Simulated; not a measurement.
# SnS (F-43m): further runs

Aim: see how the results for SnS move with the level of theory and the settings. Levels: HSE(alpha, omega). Tasks: single point.

Program: an electronic-structure code. These are calculated values, not measurements. Logs are shortened: lines on timing, memory, paths and dates and some standing lists are left out, and cuts for length are marked.

### Step 1. The structure

It takes space group F-43m (No. 216, cubic). Conventional cell: a = 6.530 Å, b = 6.530 Å, c = 6.530 Å, α = 90.00°, β = 90.00°, γ = 90.00°. Sn (site symmetry -43m) is surrounded by 4 S at 2.83 Å. Around S (site symmetry -43m) lie 4 Sn at 2.83 Å.

Measurements of this composition are mostly on another form, of space group No. 62.

### Step 2. Single point, HSE(alpha, omega)

The input, input.yaml:

```yaml
crystal:
  lattice:
    - [0.0, 3.265142, 3.265142]
    - [3.265142, 0.0, 3.265142]
    - [3.265142, 3.265142, 0.0]
  atoms:
    - { symbol: Sn, position: [0.0, 0.0, 0.0] }
    - { symbol: S, position: [0.25, 0.25, 0.25] }
kpoints:
  mp_grid: { grid: [4, 4, 4] }
scf:
  occupations: { method: fermi_dirac, width: 0.05 }
hamiltonian:
  xc: { preset: hse06, exx: { coeff: 0.05, omega: 0.2 } }
  pseudopotentials: { kind: all_electron, datasets: crystal }
output:
  forces: true
  stress: true
```

Potentials or basis: all-electron PAW datasets made for the crystal.

Started as:

```sh
$ dft run input.yaml --threads 1 --pin off --max-ram 3072MiB --backend cpu --events-out ev --progress --plain --runs-dir out
```

What it wrote:

```text
Warning: RAYON_NUM_THREADS=1 ignored (pool sized by the plan → 1); use --threads N
hamiltonian.pseudopotentials.datasets: crystal makes datasets for this crystal and solves the spheres of its atoms anew in each pass: cutoff 270.0 eV, the density's 1080.0 eV;, for an error of 0.50 meV an atom under PBE, 1.0 meV for the cell; an energy difference from a run of another recipe may be off by several times the error for the cell, under r2SCAN by more, where some 0.1 meV an atom stays at smaller errors; S in spheres of 1.376 Å, 6 of its electrons in bands; Sn in spheres of 1.376 Å, 14 of its electrons in bands
Engine: dft, aarch64-unknown-linux-gnu
Pseudopotentials: kind: all_electron
Pseudopotential: Sn, paw, valence charge 14, recommended cutoff 270 eV (normal), crystal/all_electron/pbe/scalar/gaussian/Sn, Koelling and Harmon's equation, gaussian nucleus
Pseudopotential: S, paw, valence charge 6, recommended cutoff 270 eV (normal), crystal/all_electron/pbe/scalar/gaussian/S, Koelling and Harmon's equation, gaussian nucleus
Functional definition: unnamed
  parameter a_1 = 0.05
  parameter omega_1 = 0.2/angstrom
  exchange = pbe_x + (-a_1)*pbe_x_sr(omega_1) + a_1*exact_x_sr(omega_1)
  correlation = pbe_c
Crystal: 2 atoms, lattice volume = 69.620 Å³
Basis set: ecut = 270 eV, 725 PW (Γ), exchange–correlation on 50×50×50 points (8 copies of the dense FFT grid, shifted against one another)
Bands: 14, of which v1, the nominal top of the filled ones, is band 10 counted from 1 (9 counted from 0)
Symmetry: 24 space group operations
Space group: F-43m (ITA 216), of the structure as read, at distance tolerance 4.1e-5 Å
k-points: 8 of 64 (time reversal used)
Non-local potential: Sn, projectors of the file, l = 0: 1, l = 1: 1, l = 2: 2
Non-local potential: S, projectors of the file, l = 0: 1, l = 1: 1, l = 2: 2
PAW form: soft (Blöchl's): semilocal exchange-correlation on the pseudo side does not see the compensation charge
PAW one-centre angular grid: Sn, 590 points (default); XC on its mesh's 1863 points in the sphere
PAW one-centre angular grid: S, 110 points (default); XC on its mesh's 1989 points in the sphere
Initial density: superposition of atomic densities (neutral atoms: chi_scale 0, normalization atom)
Initial wavefunctions: pseudopotential atomic-orbital guess
Functional: x = pbe(κ = 0.804, μ = 0.2195149727645171) + 0.05 (exact − pbe) at short range (hse, ω = 0.2 Å⁻¹), c = pbe(β = 0.06672455060314922)
iter 1 solved again at ethr=1.07e-2 eV; its pass at ethr=1.00e-1 eV (dr2=2.13e0 eV) is discarded
SCF iter   1: F=—  HF=-178953.043880 eV  |F-HF|=—  |Δ(HF+E_count)|=         —  Δρ=3.46e-2  dr2=2.20e0  ethr=1.07e-2  ⟨swp⟩=2.4  Hψ=574  notcnv=0
preconditioner: auto → none  [insulator: Δε(μ)=0.971 eV  Ē_g=9.346 eV  σ=0.050 eV  W_gap=1.00  n_scr=14 (ndim 8)  ℏωp=14.1 eV  f_vac=0.033  D(μ)=0.00/eV (n_scr^D=0)]
SCF iter   2: F=—  HF=-178952.641966 eV  |F-HF|=—  |Δ(HF+E_count)|=   4.02e-1  Δρ=2.47e-2  dr2=7.45e-1  ethr=1.07e-2  ⟨swp⟩=3.1  Hψ=291  notcnv=0  defer=1
preconditioner: auto → Kerker (q_TF=auto, 2.216 Å⁻¹)  [metal: Δε(μ)=0.296 eV  Ē_g=8.588 eV  σ=0.050 eV  W_gap=0.50  n_scr=14 (ndim 8)  ℏωp=14.1 eV  f_vac=0.101  D(μ)=0.96/eV (n_scr^D=0)]
iter 3 solved again at ethr=2.58e-4 eV; its pass at ethr=3.73e-3 eV (dr2=5.17e-2 eV) is discarded
SCF iter   3: F=—  HF=-178952.473161 eV  |F-HF|=—  |Δ(HF+E_count)|=   1.69e-1  Δρ=7.43e-3  dr2=5.16e-2  ethr=2.58e-4  ⟨swp⟩=2.2  Hψ=532  notcnv=0  defer=2
SCF iter   4: F=—  HF=-178952.470664 eV  |F-HF|=—  |Δ(HF+E_count)|=   2.50e-3  Δρ=3.66e-3  dr2=1.01e-2  ethr=2.58e-4  ⟨swp⟩=2.2  Hψ=225  notcnv=0  defer=2
SCF iter   5: F=—  HF=-178952.472533 eV  |F-HF|=—  |Δ(HF+E_count)|=   1.87e-3  Δρ=1.60e-3  dr2=2.64e-3  ethr=5.05e-5  ⟨swp⟩=2.2  Hψ=198  notcnv=0  defer=2
SCF iter   6: F=—  HF=-178952.490329 eV  |F-HF|=—  |Δ(HF+E_count)|=         —  Δρ=1.62e-3  dr2=3.82e-3  ethr=1.32e-5  ⟨swp⟩=4.4  Hψ=413  notcnv=0  defer=3
SCF iter   7: F=—  HF=-178952.490465 eV  |F-HF|=—  |Δ(HF+E_count)|=   1.36e-4  Δρ=8.97e-4  dr2=1.24e-3  ethr=1.32e-5  ⟨swp⟩=2.4  Hψ=227  notcnv=0  defer=3
SCF iter   8: F=—  HF=-178952.491093 eV  |F-HF|=—  |Δ(HF+E_count)|=   6.27e-4  Δρ=2.97e-4  dr2=1.56e-4  ethr=6.20e-6  ⟨swp⟩=4.2  Hψ=277  notcnv=0  defer=2
SCF iter   9: F=—  HF=-178952.491358 eV  |F-HF|=—  |Δ(HF+E_count)|=   2.66e-4  Δρ=1.31e-4  dr2=2.92e-5  ethr=7.81e-7  ⟨swp⟩=3.5  Hψ=319  notcnv=0  defer=3
SCF iter  10: F=—  HF=-178952.491423 eV  |F-HF|=—  |Δ(HF+E_count)|=   6.48e-5  Δρ=3.76e-5  dr2=1.90e-6  ethr=1.46e-7  ⟨swp⟩=3.5  Hψ=270  notcnv=0  defer=3
SCF iter  11: F=—  HF=-178952.491430 eV  |F-HF|=—  |Δ(HF+E_count)|=   6.59e-6  Δρ=1.63e-5  dr2=3.05e-7  ethr=9.52e-9  ⟨swp⟩=3.5  Hψ=289  notcnv=0  defer=2
SCF iter  12: F=-178952.491430 eV  HF=-178952.491430 eV  |F-HF|=9.76e-8  |Δ(HF+E_count)|=   1.96e-7  Δρ=5.52e-6  dr2=4.52e-8  ethr=1.52e-9  ⟨swp⟩=3.4  Hψ=228  notcnv=0  defer=2
SCF 1 converged in 12 iterations: F = -178952.491430 eV  dr2 = 4.52e-8
  Residual-converged pass: ⟨swp⟩=3.9  Hψ=271  notcnv=0  max |occ|·‖R‖ = 5.0e-6 eV (tolerance 5.3e-6 eV)  dr2=4.55e-8  dr2_onsite=3.86e-8  max |Δocc| = 1.3e-5
hybrid outer 1: dexx = +1.172e-11 eV
hybrid SCF converged: 1 outer / 12 inner (+0 warm-up), last move |dexx| = 1.17e-11 eV
Stability not checked: this state was not tested for a lower state beside it, because the functional holds exact exchange (a hybrid, or Hartree-Fock), whose exchange loop this test does not read (fock_operator; see scf.lower_state_search)
Free energy (F): -178952.491430 eV
Harris-Foulkes:  -178952.491430 eV  (|F-HF|=9.76e-8)
Internal energy: -178952.488041 eV  (E = F + TS)
E sigma→0 (E₀):  -178952.489735 eV
Entropy (-TS):   -0.003389 eV (-1.694 meV/atom)
Past the cutoff: the bands carry plane waves up to 1.75 times it, of which those up to 1.5 times it add -0.000178 eV an atom, each by itself; the spheres take 0.000418 eV an atom off the energy for waves past 1.75 times it
Past the cutoffs: a stress includes 0.0002 GPa for waves and charges beyond them, in addition to the slope of what the spheres take
In the spheres:  the bands' charges fall short by 1.0e-6 e at most (sound up to 1e-3)
Fermi energy:    6.320922 eV
--- Per-component energies (eV) ---
  E_band       = -152.636159
  E_kinetic    = 180.679329
  E_local      = -1524.603963  (includes V_loc(G=0)·N_el)
  E_nonlocal   = 196.676865
  E_hartree    = 698.858722
  E_xc         = -108.486047
  E_vxc        = -136.250772  (∫ρ·V_xc dr)
  E_exx        = -9.439079  (= α·E_x^exact, valence–valence)
  E_paw        = -180536.095075  (= ΣΔE_a)
  E_vpaw       = -3719.180026  (= ΣTr[D̂ρ^β])
  E_ewald      = -1321.284484
  E_smearing   = -0.003389  (= −TS)
  E_closure    = 3471.205692  (closes the sum)
  Σ components = -178952.491430   (vs F -178952.491430, Δ=0.00e0)
  The terms above E_closure are by the made datasets' own strengths, without shells solved beside the bands.
--- Forces (eV/Å), atoms counted from 1 ---
  atom   1  Sn    -0.00000000     0.00000000    -0.00000000
  atom   2  S      0.00000000    -0.00000000     0.00000000
  max |Σ_I F_I| component: 3.33e-16 eV/Å
--- Stress (GPa, compression-positive) ---
       -0.345363      -0.000000      -0.000000
        0.000000      -0.345363       0.000000
       -0.000000       0.000000      -0.345363
  P = ⅓ Tr σ = -0.3454 GPa (-3.454 kbar)
--- Band table (eV; the first three rows and the last of 8) ---
  k-point 0: bands = ["-15.9479", "-15.9479", "-15.9479", "-15.9344", "-15.9344", "-7.1207", "1.0979", "3.7069", "3.7069", "3.7069", "8.0930", "8.0930"]
  k-point 1: bands = ["-15.9496", "-15.9458", "-15.9458", "-15.9340", "-15.9340", "-6.8700", "-0.0994", "3.4443", "3.4443", "4.1626", "8.2942", "8.5407"]
  k-point 2: bands = ["-15.9513", "-15.9444", "-15.9444", "-15.9330", "-15.9330", "-6.5721", "-1.0285", "3.2255", "3.2255", "4.1052", "8.7919", "8.7919"]
  k-point 7: bands = ["-15.9537", "-15.9431", "-15.9392", "-15.9355", "-15.9327", "-6.3687", "-1.2594", "2.2510", "2.3357", "6.1738", "8.2698", "8.4042"]
```

Run time: 36 s. Hardware: 1 thread of Arm Neoverse V2, shared host; peak memory 0.6 GiB.

Results:

| Property | Result |
| --- | --- |
| Free energy | -178952.4914 eV |
| Pressure | -0.3 GPa |
| Band gap on the k mesh | 0.26 eV, indirect (least direct gap 0.83 eV) |

Levels at points of the mesh, in eV from the valence-band top:
```
             k point  band 6  band 7  band 8  band 9  band 10  band 11  band 12
  (0.00, 0.00, 0.00)  -13.29   -5.08   -2.47   -2.47    -2.47     1.92     1.92
 (0.00, 0.00, -0.50)  -12.75   -7.20   -2.95   -2.95    -2.07     2.62     2.62
(0.00, -0.50, -0.50)  -12.55   -7.48   -3.63   -3.63    -0.58     0.26     4.62
```

Caveat: spin-orbit coupling is left out, which moves the levels of the heavy elements. A k mesh can miss the band edges.

### Step 3. Single point, HSE(alpha, omega)

input.yaml: that of step 2 with these lines changed.

```diff
@@ -13,3 +13,3 @@
 hamiltonian:
-  xc: { preset: hse06, exx: { coeff: 0.05, omega: 0.2 } }
+  xc: { preset: hse06, exx: { coeff: 0.1, omega: 0.2 } }
   pseudopotentials: { kind: all_electron, datasets: crystal }
```

Potentials or basis: all-electron PAW datasets made for the crystal.

Started as:

```sh
$ dft run input.yaml --threads 1 --pin off --max-ram 3072MiB --backend cpu --events-out ev --progress --plain --runs-dir out
```

What it wrote:

```text
Warning: RAYON_NUM_THREADS=1 ignored (pool sized by the plan → 1); use --threads N
hamiltonian.pseudopotentials.datasets: crystal makes datasets for this crystal and solves the spheres of its atoms anew in each pass: cutoff 270.0 eV, the density's 1080.0 eV;, for an error of 0.50 meV an atom under PBE, 1.0 meV for the cell; an energy difference from a run of another recipe may be off by several times the error for the cell, under r2SCAN by more, where some 0.1 meV an atom stays at smaller errors; S in spheres of 1.376 Å, 6 of its electrons in bands; Sn in spheres of 1.376 Å, 14 of its electrons in bands
[... 5 set-up lines as earlier in the session ...]
  parameter a_1 = 0.1
[... 3 set-up lines as earlier in the session ...]
[... 56 lines left out ...]
  E_vpaw       = -3697.889381  (= ΣTr[D̂ρ^β])
  E_ewald      = -1321.284484
  E_smearing   = -0.002018  (= −TS)
  E_closure    = 3456.282465  (closes the sum)
  Σ components = -178952.518062   (vs F -178952.518062, Δ=0.00e0)
  The terms above E_closure are by the made datasets' own strengths, without shells solved beside the bands.
--- Forces (eV/Å), atoms counted from 1 ---
  atom   1  Sn    -0.00000000     0.00000000     0.00000000
  atom   2  S      0.00000000     0.00000000    -0.00000000
  max |Σ_I F_I| component: 5.37e-16 eV/Å
--- Stress (GPa, compression-positive) ---
       -0.425054       0.000000      -0.000000
        0.000000      -0.425054       0.000000
       -0.000000       0.000000      -0.425054
  P = ⅓ Tr σ = -0.4251 GPa (-4.251 kbar)
--- Band table (eV; the first three rows and the last of 8) ---
  k-point 0: bands = ["-16.4426", "-16.4426", "-16.4426", "-16.4279", "-16.4279", "-7.4689", "0.9727", "3.5868", "3.5868", "3.5868", "8.1556", "8.1556"]
  k-point 1: bands = ["-16.4443", "-16.4405", "-16.4405", "-16.4276", "-16.4276", "-7.2133", "-0.2700", "3.3195", "3.3195", "4.0793", "8.3516", "8.6107"]
  k-point 2: bands = ["-16.4460", "-16.4390", "-16.4390", "-16.4267", "-16.4267", "-6.9096", "-1.2259", "3.0960", "3.0960", "4.0308", "8.8638", "8.8638"]
  k-point 7: bands = ["-16.4485", "-16.4376", "-16.4337", "-16.4291", "-16.4263", "-6.7024", "-1.4600", "2.1003", "2.1936", "6.1336", "8.3354", "8.4646"]
```

It took 39 s on 1 thread of Arm Neoverse V2, shared host; peak memory 0.62 GiB.

What came out:

```yaml
Free_energy: -178952.5181 eV
Pressure: -0.4 GPa
Band_gap_on_the_k_mesh: 0.33 eV, indirect (least direct gap 0.92 eV)
```

Caveat: spin-orbit coupling is left out, which moves the levels of the heavy elements. A k mesh can miss the band edges.

### Step 4. Single point, HSE(alpha, omega)

input.yaml: that of step 3 with these lines changed.

```diff
@@ -13,3 +13,3 @@
 hamiltonian:
-  xc: { preset: hse06, exx: { coeff: 0.1, omega: 0.2 } }
+  xc: { preset: hse06, exx: { coeff: 0.15, omega: 0.2 } }
   pseudopotentials: { kind: all_electron, datasets: crystal }
```

Started as:

```sh
$ dft run input.yaml --threads 1 --pin off --max-ram 3072MiB --backend cpu --events-out ev --progress --plain --runs-dir out
```

It took 43 s on 1 thread of Arm Neoverse V2, shared host; peak memory 0.62 GiB.

Results (log left out):

* Free energy: -178952.5542 eV
* Pressure: -0.5 GPa
* Band gap on the k mesh: 0.41 eV, indirect (least direct gap 1.01 eV)

Levels at points of the mesh, in eV from the valence-band top:
```
             k point  band 8  band 9  band 10  band 11  band 12
  (0.00, 0.00, 0.00)   -2.63   -2.63    -2.63     2.13     2.13
 (0.00, 0.00, -0.50)   -3.13   -3.13    -2.13     2.85     2.85
(0.00, -0.50, -0.50)   -3.83   -3.83    -0.60     0.41     4.94
```

Caveat: spin-orbit coupling is left out, which moves the levels of the heavy elements. A k mesh can miss the band edges.

### Step 5. Single point, HSE(alpha, omega)

input.yaml: that of step 4 with these lines changed.

```diff
@@ -13,3 +13,3 @@
 hamiltonian:
-  xc: { preset: hse06, exx: { coeff: 0.15, omega: 0.2 } }
+  xc: { preset: hse06, exx: { coeff: 0.2, omega: 0.2 } }
   pseudopotentials: { kind: all_electron, datasets: crystal }
```

Started as:

```sh
$ dft run input.yaml --threads 1 --pin off --max-ram 3072MiB --backend cpu --events-out ev --progress --plain --runs-dir out
```

Wall time 43 s (1 thread of Arm Neoverse V2, shared host); peak memory 0.62 GiB.

It converged, with:

| Quantity | Value |
| --- | --- |
| Free energy | -178952.5995 eV |
| Pressure | -0.6 GPa |
| Band gap on the k mesh | 0.49 eV, indirect (least direct gap 1.11 eV) |

Levels at points of the mesh, in eV from the valence-band top:
```tsv
k point	band 7	band 8	band 9	band 10	band 11	band 12
(0.00, 0.00, 0.00)	-5.32	-2.71	-2.71	-2.71	2.24	2.24
(0.00, 0.00, -0.50)	-7.66	-3.22	-3.22	-2.16	2.96	2.96
(0.00, -0.50, -0.50)	-7.95	-3.93	-3.93	-0.62	0.49	5.10
```

Caveat: spin-orbit coupling is left out, which moves the levels of the heavy elements. A k mesh can miss the band edges.

### Step 6. Single point, HSE(alpha, omega)

input.yaml: that of step 5 with these lines changed.

```diff
@@ -13,3 +13,3 @@
 hamiltonian:
-  xc: { preset: hse06, exx: { coeff: 0.2, omega: 0.2 } }
+  xc: { preset: hse06, exx: { coeff: 0.25, omega: 0.2 } }
   pseudopotentials: { kind: all_electron, datasets: crystal }
```

Potentials or basis: all-electron PAW datasets made for the crystal.

Started as:

```sh
$ dft run input.yaml --threads 1 --pin off --max-ram 3072MiB --backend cpu --events-out ev --progress --plain --runs-dir out
```

What it wrote:

```text
Warning: RAYON_NUM_THREADS=1 ignored (pool sized by the plan → 1); use --threads N
hamiltonian.pseudopotentials.datasets: crystal makes datasets for this crystal and solves the spheres of its atoms anew in each pass: cutoff 270.0 eV, the density's 1080.0 eV;, for an error of 0.50 meV an atom under PBE, 1.0 meV for the cell; an energy difference from a run of another recipe may be off by several times the error for the cell, under r2SCAN by more, where some 0.1 meV an atom stays at smaller errors; S in spheres of 1.376 Å, 6 of its electrons in bands; Sn in spheres of 1.376 Å, 14 of its electrons in bands
[... 5 set-up lines as earlier in the session ...]
  parameter a_1 = 0.25
[... 3 set-up lines as earlier in the session ...]
Crystal: 2 atoms, lattice volume = 69.620 Å³
Basis set: ecut = 270 eV, 725 PW (Γ), exchange–correlation on 50×50×50 points (8 copies of the dense FFT grid, shifted against one another)
Bands: 14, of which v1, the nominal top of the filled ones, is band 10 counted from 1 (9 counted from 0)
[... 2 set-up lines as earlier in the session ...]
k-points: 8 of 64 (time reversal used)
[... 4 set-up lines as earlier in the session ...]
[... 34 lines left out ...]
Past the cutoffs: a stress includes 0.0003 GPa for waves and charges beyond them, in addition to the slope of what the spheres take
In the spheres:  the bands' charges fall short by 3.9e-6 e at most (sound up to 1e-3)
Fermi energy:    6.299768 eV
--- Per-component energies (eV) ---
  E_band       = -179.479335
  E_kinetic    = 180.092183
  E_local      = -1524.863412  (includes V_loc(G=0)·N_el)
  E_nonlocal   = 198.029878
  E_hartree    = 699.231936
  E_xc         = -91.842412
  E_vxc        = -114.189487  (∫ρ·V_xc dr)
  E_exx        = -47.314606  (= α·E_x^exact, valence–valence)
  E_paw        = -180456.436304  (= ΣΔE_a)
  E_vpaw       = -3634.118279  (= ΣTr[D̂ρ^β])
  E_ewald      = -1321.284484
  E_smearing   = -0.000284  (= −TS)
  E_closure    = 3411.733463  (closes the sum)
  Σ components = -178952.654043   (vs F -178952.654043, Δ=0.00e0)
  The terms above E_closure are by the made datasets' own strengths, without shells solved beside the bands.
--- Forces (eV/Å), atoms counted from 1 ---
  atom   1  Sn    -0.00000000     0.00000000     0.00000000
  atom   2  S      0.00000000    -0.00000000     0.00000000
  max |Σ_I F_I| component: 3.89e-16 eV/Å
--- Stress (GPa, compression-positive) ---
       -0.712031       0.000000      -0.000000
        0.000000      -0.712031       0.000000
       -0.000000       0.000000      -0.712031
  P = ⅓ Tr σ = -0.7120 GPa (-7.120 kbar)
--- Band table (eV; the first three rows and the last of 8) ---
  k-point 0: bands = ["-17.9348", "-17.9348", "-17.9348", "-17.9164", "-17.9164", "-8.5239", "0.6009", "3.2069", "3.2069", "3.2069", "8.3466", "8.3466"]
  k-point 1: bands = ["-17.9364", "-17.9325", "-17.9325", "-17.9162", "-17.9162", "-8.2546", "-0.7830", "2.9273", "2.9273", "3.8196", "8.5195", "8.8218"]
  k-point 2: bands = ["-17.9380", "-17.9307", "-17.9307", "-17.9154", "-17.9154", "-7.9350", "-1.8179", "2.6914", "2.6914", "3.8024", "9.0789", "9.0789"]
  k-point 7: bands = ["-17.9408", "-17.9291", "-17.9252", "-17.9179", "-17.9149", "-7.7174", "-2.0605", "1.6368", "1.7561", "5.9950", "8.5374", "8.6363"]
```

Run time: 43 s. Hardware: 1 thread of Arm Neoverse V2, shared host; peak memory 0.63 GiB.

Results:

- Free energy: -178952.6540 eV
- Pressure: -0.7 GPa
- Band gap on the k mesh: 0.57 eV, indirect (least direct gap 1.20 eV)

Caveat: spin-orbit coupling is left out, which moves the levels of the heavy elements. A k mesh can miss the band edges.

### Step 7. Overview

| share of exact exchange | gap on the mesh (eV) | pressure (GPa) |
| --- | --- | --- |
| 0.05 | 0.26 | -0.3 |
| 0.1 | 0.33 | -0.4 |
| 0.15 | 0.41 | -0.5 |
| 0.2 | 0.49 | -0.6 |
| 0.25 | 0.57 | -0.7 |

Alike in all rows: task single point; level HSE(alpha, omega); potentials or basis all-electron PAW datasets made for the crystal; no spin polarisation; cell as given; k mesh 4 × 4 × 4; cutoff (eV) 270; smearing fermi-dirac 0.05 eV.

On the cell as given the gap runs from 0.26 eV (HSE(alpha, omega)) to 0.57 eV (HSE(alpha, omega)).

Caveats: spin-orbit coupling is left out, which moves the levels of the heavy elements.

Compare energies only between runs with the same functional and basis.
